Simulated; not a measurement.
## Li2S with potassium replacing Li: Gradients around a point defect

Defect: potassium replacing Li, neutral cell, 24 atoms; a supercell of Li2S (antifluorite type, Fm-3m) built from a COD entry, with the ions relaxed around the defect (PBE).

Space group F-43m (No. 216); a = 11.3780 Å.

```
site  Wyckoff  site symmetry       x       y       z
   K       4a           -43m  0.5000  0.0000  0.5000
 Li2      24g           2.mm  0.7500  0.0030  0.7500
 Li8       4b           -43m  0.0000  0.5000  0.0000
 Li9       4d           -43m  0.7500  0.7500  0.7500
Li10      24f           2.mm  0.0000  0.7434  0.0000
Li16       4c           -43m  0.2500  0.2500  0.2500
 S17      16e            .3m  0.3643  0.1357  0.3643
 S20      16e            .3m  0.8747  0.8747  0.6253
```

One atom of each set is listed; the run and its k-mesh use a cell of 24 atoms with edges of 8.05, 8.05, 8.05 Å.

All values are calculated (DFT, PBE, plane waves and PAW, scalar-relativistic, 420 eV cutoff, Γ-centred 3×3×3 k-points, Fermi–Dirac smearing 0.01 eV), not measured.

V_zz is the principal component of the electric field gradient with the largest magnitude, η = (V_xx − V_yy)/V_zz and C_Q = eQV_zz/h.

Moments used: Q(39K) = 60.30 mb; Q(33S) = -69.40 mb; Q(7Li) = -40.10 mb.

(1) What gradients do the nuclei at and around the defect feel?

Results:

(1) The run is not spin-polarised.

```tsv
site	atoms alike	distance (Å)	V_zz (10²¹ V/m²)	η	C_Q (MHz)
K	1	0.00	0.00	–	0
S17	4	2.67	-5.39	0.00	9.05
Li10	6	2.92	0.064	0.56	-0.062
Li2	6	4.02	0.043	0.67	-0.041
S20	4	4.72	0.32	0.00	-0.536
Li9	1	4.93	0.00	–	0
Li8	1	5.69	0.00	–	0
```

The nearest sites are listed, then the nearest (where missing) and the farthest of each element: 7 of 8 sites.

In the pure host every site is cubic and has no gradient, so all of these come from the defect and its images; values under about 0.05 can also be noise of the relaxation.

The impurity has 4 S at 2.67 Å.

The defect repeats with the cell of 24 atoms, so it feels its images. Li2, S20, Li9 and Li8 lie about as near to a second image as to the first, so V_zz and η there (zeros too) aren't those beside a lone defect. The relaxation keeps the site symmetry -43m of the start, so the impurity can't leave its site; a start off the site could end lower. With these PAW files V_zz is typically within 2 to 3 % of all-electron values, but misses above 10 % occur on Li.

Timing: the run behind this (24 atoms in its input) took 36 s of wall time on one thread of Arm Neoverse V2. Launch command: `dft run input.yaml --threads 1 --pin off --max-ram 2560MiB --backend cpu --events-out ev --progress --plain --runs-dir out`. The machine was shared with other jobs. The program was a development build.
